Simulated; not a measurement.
Single points with PBE, PAW, spin-restricted, at the geometries given.

Task: Which of them gave these results: no gap, pressure 7.3 GPa, largest force 0.06 eV/Å, largest positive Bader charge +0.38 e?
A.
LaAg (420 eV, 9×9×9 mesh on the cell that ran, as a rule the primitive one, fermi-dirac 0.1 eV)
```cif
data_structure
_symmetry_space_group_name_H-M 'Pm-3m'
_symmetry_Int_Tables_number 221
_cell_length_a 3.7579
_cell_length_b 3.7579
_cell_length_c 3.7579
_cell_angle_alpha 90.000
_cell_angle_beta 90.000
_cell_angle_gamma 90.000
_cell_volume 53.07
loop_
_atom_site_label
_atom_site_type_symbol
_atom_site_symmetry_multiplicity
_atom_site_Wyckoff_symbol
_atom_site_fract_x
_atom_site_fract_y
_atom_site_fract_z
_atom_site_occupancy
Ag1 Ag 1 a 0.00000 0.00000 0.00000 1
La1 La 1 b 0.50000 0.50000 0.50000 1
```
B.
SrBiBrO2 (420 eV, 5×5×5 mesh on the cell that ran, as a rule the primitive one, fermi-dirac 0.1 eV)
```cif
data_structure
_symmetry_space_group_name_H-M 'Cmcm'
_symmetry_Int_Tables_number 63
_cell_length_a 5.7630
_cell_length_b 12.8143
_cell_length_c 5.6415
_cell_angle_alpha 90.000
_cell_angle_beta 90.000
_cell_angle_gamma 90.000
_cell_volume 416.61
loop_
_atom_site_label
_atom_site_type_symbol
_atom_site_symmetry_multiplicity
_atom_site_Wyckoff_symbol
_atom_site_fract_x
_atom_site_fract_y
_atom_site_fract_z
_atom_site_occupancy
Bi1 Bi 4 c 0.50000 0.57960 0.25000 1
O1 O 8 e 0.24700 0.00000 0.00000 1
Br1 Br 4 c 0.00000 0.74560 0.25000 1
Sr1 Sr 4 c 0.50000 0.89430 0.25000 1
```
C.
Ag3Sn (420 eV, 5×6×5 mesh on the cell that ran, as a rule the primitive one, cold 0.0105 eV)
```
Ag Sn
1.0
     5.91439    0.00000    0.00000
     0.00000    4.73726    0.00000
     0.00000    0.00000    5.13773
Ag Sn
6 2
Direct
  0.00000 0.25000 0.66310
  0.50000 0.25000 0.66310
  0.50000 0.75000 0.33690
  0.00000 0.75000 0.33690
  0.25000 0.75000 0.82770
  0.75000 0.25000 0.17230
  0.25000 0.25000 0.16870
  0.75000 0.75000 0.83130
```

Result: C. The others gave SrBiBrO2: gap 3.14 eV, 1.8 GPa; LaAg: no gap, 3.3 GPa.

Origins: SrBiBrO2, a database entry at a rescaled volume; LaAg, a database entry at a rescaled volume; Ag3Sn, a database entry at a rescaled volume. Caveats for one or more cells: no spin-orbit coupling, which can shift this gap by tenths of an eV.

Time and hardware: 3 timed runs behind this (inputs of 2 to 10 atoms) needed 9.2 s to 3.1 min of wall time each, on one thread (processor not recorded). The program was a development build.
